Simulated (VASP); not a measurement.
# LiF (Griceite) (Fm-3m) in VASP: settings compared, part 2 of 2

VASP 6.6.1. The steps go on from the part before.

## 4. Relaxation of cell and atoms, PBEsol+rVV10 (volume scaled by 1.04)

INCAR reads:

```
SYSTEM = LiF
PREC     = Accurate       ! precision mode
ENCUT    = 600            ! plane-wave cutoff, eV
EDIFF    = 1E-6           ! SCF threshold, eV
ISMEAR   = 0              ! smearing method
SIGMA    = 0.01           ! smearing width, eV
LREAL    = .False.        ! projectors in reciprocal space
LASPH    = .True.         ! aspherical terms in the spheres
NELM     = 60             ! most SCF steps
ALGO     = Normal         ! electronic algorithm
ISIF     = 3              ! what is computed and relaxed
LWAVE    = .False.        ! write WAVECAR
LCHARG   = .False.        ! write CHGCAR
GGA      = PS             ! functional
LUSE_VDW = .True.       
IVDW_NL  = 2            
BPARAM   = 20.0         
CPARAM   = 0.0093       
IBRION   = 2              ! ionic algorithm
NSW      = 60             ! ionic steps
EDIFFG   = -0.01          ! ionic threshold
```

LiF.cif reads:

```cif
data_LiF
_cell_length_a 4.08100608
_cell_length_b 4.08100608
_cell_length_c 4.08100608
_cell_angle_alpha 90.00000000
_cell_angle_beta 90.00000000
_cell_angle_gamma 90.00000000
_space_group_name_H-M_alt 'Fm-3m'
_space_group_name_Hall '-F 4 2 3'
_space_group_IT_number 225
loop_
_space_group_symop_operation_xyz
'x,y,z'
'-x,-y,-z'
'-y,x,z'
'y,-x,-z'
'-x,-y,z'
'x,y,-z'
'y,-x,z'
'-y,x,-z'
'x,-y,-z'
'-x,y,z'
'-y,-x,-z'
'y,x,z'
'-x,y,-z'
'x,-y,z'
'y,x,-z'
'-y,-x,z'
'z,x,y'
'-z,-x,-y'
'z,-y,x'
'-z,y,-x'
'z,-x,-y'
'-z,x,y'
'z,y,-x'
'-z,-y,x'
'-z,x,-y'
'z,-x,y'
'-z,-y,-x'
'z,y,x'
'-z,-x,y'
'z,x,-y'
'-z,y,x'
'z,-y,-x'
'y,z,x'
'-y,-z,-x'
'x,z,-y'
'-x,-z,y'
'-y,z,-x'
'y,-z,x'
'-x,z,y'
'x,-z,-y'
'-y,-z,x'
'y,z,-x'
'-x,-z,-y'
'x,z,y'
'y,-z,-x'
'-y,z,x'
'x,-z,y'
'-x,z,-y'
'x,y+1/2,z+1/2'
'-x,-y+1/2,-z+1/2'
'-y,x+1/2,z+1/2'
'y,-x+1/2,-z+1/2'
[... 63 lines left out ...]
'-z+1/2,y,-x+1/2'
'z+1/2,-x,-y+1/2'
'-z+1/2,x,y+1/2'
'z+1/2,y,-x+1/2'
'-z+1/2,-y,x+1/2'
'-z+1/2,x,-y+1/2'
'z+1/2,-x,y+1/2'
'-z+1/2,-y,-x+1/2'
'z+1/2,y,x+1/2'
'-z+1/2,-x,y+1/2'
'z+1/2,x,-y+1/2'
'-z+1/2,y,x+1/2'
'z+1/2,-y,-x+1/2'
'y+1/2,z,x+1/2'
'-y+1/2,-z,-x+1/2'
'x+1/2,z,-y+1/2'
'-x+1/2,-z,y+1/2'
'-y+1/2,z,-x+1/2'
'y+1/2,-z,x+1/2'
'-x+1/2,z,y+1/2'
'x+1/2,-z,-y+1/2'
'-y+1/2,-z,x+1/2'
'y+1/2,z,-x+1/2'
'-x+1/2,-z,-y+1/2'
'x+1/2,z,y+1/2'
'y+1/2,-z,-x+1/2'
'-y+1/2,z,x+1/2'
'x+1/2,-z,y+1/2'
'-x+1/2,z,-y+1/2'
'x+1/2,y+1/2,z'
'-x+1/2,-y+1/2,-z'
'-y+1/2,x+1/2,z'
'y+1/2,-x+1/2,-z'
'-x+1/2,-y+1/2,z'
'x+1/2,y+1/2,-z'
'y+1/2,-x+1/2,z'
'-y+1/2,x+1/2,-z'
'x+1/2,-y+1/2,-z'
'-x+1/2,y+1/2,z'
'-y+1/2,-x+1/2,-z'
'y+1/2,x+1/2,z'
'-x+1/2,y+1/2,-z'
'x+1/2,-y+1/2,z'
'y+1/2,x+1/2,-z'
'-y+1/2,-x+1/2,z'
'z+1/2,x+1/2,y'
'-z+1/2,-x+1/2,-y'
'z+1/2,-y+1/2,x'
'-z+1/2,y+1/2,-x'
'z+1/2,-x+1/2,-y'
'-z+1/2,x+1/2,y'
'z+1/2,y+1/2,-x'
'-z+1/2,-y+1/2,x'
'-z+1/2,x+1/2,-y'
'z+1/2,-x+1/2,y'
'-z+1/2,-y+1/2,-x'
'z+1/2,y+1/2,x'
'-z+1/2,-x+1/2,y'
'z+1/2,x+1/2,-y'
'-z+1/2,y+1/2,x'
'z+1/2,-y+1/2,-x'
'y+1/2,z+1/2,x'
'-y+1/2,-z+1/2,-x'
'x+1/2,z+1/2,-y'
'-x+1/2,-z+1/2,y'
'-y+1/2,z+1/2,-x'
'y+1/2,-z+1/2,x'
'-x+1/2,z+1/2,y'
'x+1/2,-z+1/2,-y'
'-y+1/2,-z+1/2,x'
'y+1/2,z+1/2,-x'
'-x+1/2,-z+1/2,-y'
'x+1/2,z+1/2,y'
'y+1/2,-z+1/2,-x'
'-y+1/2,z+1/2,x'
'x+1/2,-z+1/2,y'
'-x+1/2,z+1/2,-y'
loop_
_atom_site_label
_atom_site_type_symbol
_atom_site_symmetry_multiplicity
_atom_site_Wyckoff_symbol
_atom_site_fract_x
_atom_site_fract_y
_atom_site_fract_z
_atom_site_occupancy
F1 F 4 b 0.5000000000 0.0000000000 0.0000000000 1
Li1 Li 4 a 0.0000000000 0.0000000000 0.0000000000 1
```

KPOINTS reads:

```
regular mesh
0
Gamma
  7 7 7
  0 0 0
```

POSCAR reads:

```
F  Li
 1.0000000000000000
     4.0810060799999999    0.0000000000000000    0.0000000000000000
     0.0000000000000000    4.0810060799999999    0.0000000000000000
     0.0000000000000000    0.0000000000000000    4.0810060799999999
 F   Li 
   4   4
Cartesian
  2.0405030399999999  0.0000000000000000  0.0000000000000000
  0.0000000000000000  2.0405030399999999  0.0000000000000000
  0.0000000000000000  0.0000000000000000  2.0405030399999999
  2.0405030399999999  2.0405030399999999  2.0405030399999999
  0.0000000000000000  0.0000000000000000  0.0000000000000000
  0.0000000000000000  2.0405030399999999  2.0405030399999999
  2.0405030399999999  0.0000000000000000  2.0405030399999999
  2.0405030399999999  2.0405030399999999  0.0000000000000000
```

Potentials or basis: VASP PAW PBE potentials, release 64 (F, Li_sv).

Started as:

```bash
$ ase convert -i cif -o vasp LiF.cif POSCAR
$ cat potpaw_PBE.64/F/POTCAR potpaw_PBE.64/Li_sv/POTCAR > POTCAR
$ mpirun -np 1 vasp_std > vasp.out
```

It took 2.5 min on 1 thread of AMD EPYC 9R45 (Zen 5), shared host; peak memory 0.35 GiB.

Results (log left out):

| Property | Result |
| --- | --- |
| Free energy | -38.8481 eV |
| Relaxed volume | 7.93 Å³/atom |
| Relaxed cell | a = 3.988 Å, b = 3.988 Å, c = 3.988 Å, α = 90.00°, β = 90.00°, γ = 90.00° |
| Space group after relaxing (to 0.05 Å) | Fm-3m (No. 225) |
| Energy gained by relaxing | 8.5 meV/atom |
| Ionic steps | 4 |
| Pressure after relaxing | 0.0 GPa |
| Band gap on the k mesh | 9.16 eV |

The path:
```tsv
step	energy change (eV)	largest force (eV/Å)	pressure (GPa)	volume (Å³)
1	0.0000	0.0000	-4.48	67.97
2	-0.0503	0.0000	-2.41	65.66
3	-0.0676	0.0000	-0.30	63.68
4	-0.0679	0.0000	0.00	63.41
```

Final structure:
```yaml
crystal:
  lattice:
    - [3.98767, 0.00000, 0.00000]
    - [0.00000, 3.98767, 0.00000]
    - [0.00000, 0.00000, 3.98767]
  atoms:
    - { symbol: F, position: [0.50000, 0.00000, 0.00000] }
    - { symbol: F, position: [0.00000, 0.50000, 0.00000] }
    - { symbol: F, position: [0.00000, 0.00000, 0.50000] }
    - { symbol: F, position: [0.50000, 0.50000, 0.50000] }
    - { symbol: Li, position: [0.00000, 0.00000, 0.00000] }
    - { symbol: Li, position: [0.00000, 0.50000, 0.50000] }
    - { symbol: Li, position: [0.50000, 0.00000, 0.50000] }
    - { symbol: Li, position: [0.50000, 0.50000, 0.00000] }
```

Levels at points of the mesh, in eV from the valence-band top:
| k point | band 17 | band 18 | band 19 | band 20 | band 21 | band 22 | band 23 | band 24 |
| --- | --- | --- | --- | --- | --- | --- | --- | --- |
| (0.00, 0.00, 0.00) | -1.06 | 0.00 | 0.00 | 0.00 | 9.16 | 14.89 | 14.89 | 14.89 |

Caveat: the cutoff is under 1.25 times the usual one of these potentials, so pressure, stress and relaxed cells hold a basis-set (Pulay) error; the PAW data sets were made with another functional, which shifts forces and pressure a little; an odd mesh through Γ misses points on the zone boundary, where band edges often lie.

## 5. Single point, B3LYP+D2, collinear spin, ferromagnetic start

run.py reads:

```python
from ase.calculators.vasp import Vasp
from ase.dft.bandgap import bandgap
from ase.io import read

atoms = read('LiF.cif')
atoms.set_initial_magnetic_moments([0.5, 0.0])
calc = Vasp(
    directory='calc',
    xc='b3lyp',
    pp='PBE',
    setups='recommended',
    prec='Accurate',
    encut=520,
    ediff=1e-06,
    ismear=0,
    sigma=0.05,
    lreal=False,
    lasph=True,
    nelm=100,
    algo='Normal',
    isif=2,
    lwave=False,
    lcharg=False,
    ispin=2,
    lorbit=11,
    nupdown=2,
    precfock='Fast',
    hfrcut=-1,
    ivdw=1,
    kpts=[6, 6, 6],
    gamma=True,
)
atoms.calc = calc

print('energy (eV):', atoms.get_potential_energy())
print('free energy (eV):', atoms.get_potential_energy(force_consistent=True))
print('forces (eV/A):')
print(atoms.get_forces())
print('stress (eV/A^3, Voigt):', atoms.get_stress())
print('Fermi level (eV):', calc.get_fermi_level())
print('moment (muB):', atoms.get_magnetic_moment())
print('site moments (muB):', atoms.get_magnetic_moments())
gap, top, bottom = bandgap(calc)
print('band gap (eV):', gap, 'from (spin, k, band)', top, 'to', bottom)
```

LiF.cif reads:

```cif
data_LiF
_cell_length_a 2.84822611
_cell_length_b 2.84822611
_cell_length_c 2.84822611
_cell_angle_alpha 60.00000000
_cell_angle_beta 60.00000000
_cell_angle_gamma 60.00000000
_space_group_name_H-M_alt 'P1'
_space_group_name_Hall 'P 1'
_space_group_IT_number 1
loop_
_space_group_symop_operation_xyz
'x,y,z'
loop_
_atom_site_label
_atom_site_type_symbol
_atom_site_symmetry_multiplicity
_atom_site_Wyckoff_symbol
_atom_site_fract_x
_atom_site_fract_y
_atom_site_fract_z
_atom_site_occupancy
F1 F 1 a 0.5000000000 0.5000000000 0.5000000000 1
Li1 Li 1 a 0.0000000000 0.0000000000 0.0000000000 1
```

Started as:

```bash
$ python run.py
```

It took 5.1 min on 1 thread of AMD EPYC 9R45 (Zen 5), shared host; peak memory 0.11 GiB.

It converged, with:

- Free energy: 1.4318 eV
- Net moment: 2.00 μB per cell
- Site moments: F +1.08; Li +0.22 μB
- Valence electrons inside the program's atomic spheres: F 5.78; Li 2.25
- Dispersion energy per atom: -0.375 eV

Caveat: the k mesh is coarse (spacing up to 0.45 Å⁻¹), so the values aren't converged, least of all with exact exchange; the cutoff is under 1.25 times the usual one of these potentials, so pressure, stress and relaxed cells hold a basis-set (Pulay) error; the moment is held away from its start; the pressure on the cell as given is tens of GPa; the PAW data sets were made with another functional, which shifts forces and pressure a little; the total moment is fixed, so each spin has its own Fermi level.

## 6. Summary

| task | level | potentials or basis | spin | fixed moment (μB) | cell | k mesh | cutoff (eV) | smearing | grid for exact exchange (PRECFOCK) | exchange at q = 0 | mesh quality | gap on the mesh (eV) | pressure (GPa) |
| --- | --- | --- | --- | --- | --- | --- | --- | --- | --- | --- | --- | --- | --- |
| single point | PBE | VASP PAW PBE potentials, release 64 (F, Li_sv) | off | - | as given | 11 × 11 × 11 | 520 | gaussian 0.02 eV | - | - | not flagged | 9.09 | - |
| single point | vdW-DF | VASP PAW PBE potentials, release 64 (F_h, Li_sv) | off | - | volume scaled by 0.96 | 11 × 11 × 11 | 900 | gaussian 0.05 eV | - | - | not flagged | 9.87 | 6.9 |
| relaxation of cell and atoms | PBEsol+rVV10 | VASP PAW PBE potentials, release 64 (F, Li_sv) | off | - | relaxed from: volume scaled by 1.04 | 7 × 7 × 7 | 600 | gaussian 0.01 eV | - | - | not flagged | 9.16 | 0.0 |
| single point | B3LYP+D2 | VASP PAW PBE potentials, release 64 (F, Li_sv) | collinear, ferromagnetic start | 2 | as given | 6 × 6 × 6 | 520 | gaussian 0.05 eV | Fast | truncated | coarse | - | - |

Caveats: some runs use coarse meshes; the cutoff is under 1.25 times the usual one of these potentials, so pressure, stress and relaxed cells hold a basis-set (Pulay) error; an odd mesh through Γ misses points on the zone boundary, where band edges often lie (some runs); the PAW data sets were made with another functional, which shifts forces and pressure a little (some runs); the moment is held away from its start (some runs); the pressure on the cell as given is tens of GPa (some runs); the total moment is fixed, so each spin has its own Fermi level (some runs).

Total energies depend on the potentials used, so only differences within one code and one set of settings carry meaning.
